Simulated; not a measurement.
A crystal relaxed with r2SCAN+rVV10 has space group P4/nmm:1 (No. 129) and a = 4.087 Å, c = 7.188 Å.

```
atom  site       x       y       z
  Pb    2c  0.0000  0.5000  0.7944
  Xx    2c  0.5000  0.0000  0.6491
   F    2a  0.5000  0.5000  0.0000
```

r2SCAN gives an indirect gap of 3.91 eV, from Z–R (0.82 of the way from Z) to Z; the least direct gap is 3.93 eV at Z. Least and direct gap differ so little that the kind isn't settled. With HSE06 the valence top lies at Z–R (0.82 of the way from Z) and the conduction bottom at Z, 4.52 eV higher; the smallest vertical gap, at Z, is 4.59 eV. The PBE0 gap is indirect, 5.22 eV (Z–R (0.82 of the way from Z) to Z), below the direct gap of 5.30 eV at Z. Meshes: r2SCAN 6×6×4, HSE06 4×4×2, PBE0 4×4×2. r2SCAN's ε∞ is 4.5 along x and y, 4.0 along z.

**Question.** Which element is Xx?
A. Cl
B. H
C. I
D. Br

**Answer.** A. Xx is Cl: a 6-atom cell of PbClF (P4/nmm) from a materials database. Pb has 4 F at 2.52 Å and 5 Cl at 3.07–3.19 Å; Cl has 5 Pb at 3.07–3.19 Å and 4 F at 3.25 Å; F has 4 Pb at 2.52 Å and 4 Cl at 3.25 Å.

No spin polarisation and no zero-point or thermal motion.

Spin-orbit coupling is left out; in compounds of Pb, Bi, Tl or Hg it can lower a gap by up to about 1 eV, split its edges or invert the bands.

Where an edge lies off the special points, it is a point of the mesh or the k point where a search put PBE's edge or least direct gap, reused for the other functionals, whose own edges may lie a little apart.

The meshes of the hybrids are coarse, so their gaps aren't converged to the digits shown.

Run times: 8 timed runs behind this (inputs of 6 atoms) took 3.5 s to 1.9 min of wall time each (median 19 s), on 2 threads of AMD EPYC 7R13 (Zen 3), plus one NVIDIA H100 GPU for 2 of the runs. Of these: PBE band structure, 5.8 s on 2 threads; r2SCAN single point, 7.5 s on 2 threads; PBE0 single point, 39 s on one NVIDIA H100 GPU, with 2 threads; r2SCAN+rVV10 relaxation, 53 s on 2 threads. This isn't a like-for-like benchmark. The hosts were shared, so the times are rough. The program was a development build.
